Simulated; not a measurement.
Theory: DFT PBE, scalar-relativistic, plane waves, PAW. All cells share a 420 eV cutoff and Γ-centred k meshes spaced at most about 0.3 Å⁻¹ (about 0.25 or finer for metals, 2π included). No spin polarisation.

Each guess is relaxed in cell and atoms at zero pressure, on a coarse mesh first where it starts far from rest and then on a converged one. The steps can't lower the symmetry of the start, but it can rise. Energies are static (0 K, no zero-point motion).

This guess for LaRu2 isn't its lowest structure:

```cif
data_structure
_symmetry_space_group_name_H-M 'P6/mmm'
_symmetry_Int_Tables_number 191
_cell_length_a 3.6866
_cell_length_b 3.6866
_cell_length_c 4.3191
_cell_angle_alpha 90.000
_cell_angle_beta 90.000
_cell_angle_gamma 120.000
_cell_volume 50.84
loop_
_atom_site_label
_atom_site_type_symbol
_atom_site_symmetry_multiplicity
_atom_site_Wyckoff_symbol
_atom_site_fract_x
_atom_site_fract_y
_atom_site_fract_z
_atom_site_occupancy
La1 La 1 a 0.00000 0.00000 0.00000 1
Ru1 Ru 2 d 0.33333 0.66667 0.50000 1
```

Question: What does it relax into?

Answer: P6/mmm at 16.9 Å³/atom → P6/mmm (AlB2 type) at 22.9 Å³/atom. Conventional cell: a = 4.182 Å, c = 4.531 Å. La is surrounded by 12 Ru at 3.31 Å, 6 La at 4.18 Å and 2 La at 4.53 Å; around Ru lie 3 Ru at 2.41 Å and 6 La at 3.31 Å.

```
CELL_PARAMETERS angstrom
4.18227 0.00000 0.00000
-2.09113 3.62195 0.00000
0.00000 0.00000 4.53148
ATOMIC_POSITIONS crystal
La 0.00000 0.00000 0.00000
Ru 0.33333 0.66667 0.50000
Ru 0.66667 0.33333 0.50000
```

Question: How far does this end lie above the lowest form of LaRu2 relaxed in the same way, and what is that form?

Answer: It lies 118 meV/atom above the lowest of the 4 forms computed, a structure that the Crystallography Open Database (COD) lists, of the cubic Laves (C15) type. Space group Fd-3m (No. 227), cubic, a = 7.711 Å. La is surrounded by 12 Ru at 3.20 Å and 4 La at 3.34 Å; Ru has 6 Ru at 2.73 Å and 6 La at 3.20 Å. That form has 19.1 Å³/atom and no gap on its mesh, nor has the guess's end. Counting all near atoms (those within 1.25 times the shortest distance at each site; a plus sign parts nearer from farther groups), the guess's end has La 12, Ru 3 and the lowest form has La 16, Ru 6+6.

Some candidate types were left out of the draw beforehand, so a known form may be missing.
